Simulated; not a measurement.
# ZnCdTe2: a trial structure relaxed, part 2 of 2

Aim: relax ZnCdTe2 from this start, structure listed in a database for this formula (R3m, No. 160), and see where it ends.

DFT PBE, scalar-relativistic, plane waves, PAW. The steps go on from the part before.

## (5) Results

The summary covers parts 1 to 2. Changes of volume or cell count from the first structure of part 1.

Formation energies count from the elements, computed with the same settings in runs not shown here.

```
                          quantity                                                                        value
               cell (conventional)  a = 4.520 Å, b = 4.520 Å, c = 22.255 Å, α = 90.00°, β = 90.00°, γ = 120.00°
                       space group                                                                R3m (No. 160)
                            volume                                                                32.81 Å³/atom
                   gap on the mesh                                                                      0.62 eV
formation energy from the elements                                                               -0.446 eV/atom
```

What this shows: The space group stayed R3m, and from the first guess the volume went from 32.92 to 32.81 Å³/atom. With -0.45 eV/atom it lies under the elements, which doesn't yet make it stable against other compounds of them. These runs have no spin-orbit coupling; with Te it would split and shift bands.

The gaps are Kohn-Sham values of a semilocal functional, not quasiparticle or optical gaps. Such gaps usually fall short of the measured ones; spin-orbit coupling, left out here, narrows gaps with Te, so the two errors partly cancel.

Cost: 3 timed runs behind this (inputs of 4 atoms) took 30 s to 2.2 min of wall time each, on one thread of AMD EPYC (Zen 3). Of these: PBE single point, 30 s; PBE cell relaxation, 2.2 min. Launch command: `dft run input.yaml --threads 1 --pin off --max-ram 2560MiB --backend cpu --events-out ev --progress --plain --runs-dir out`. This isn't a like-for-like benchmark. The hosts were shared, and the program was a development build.
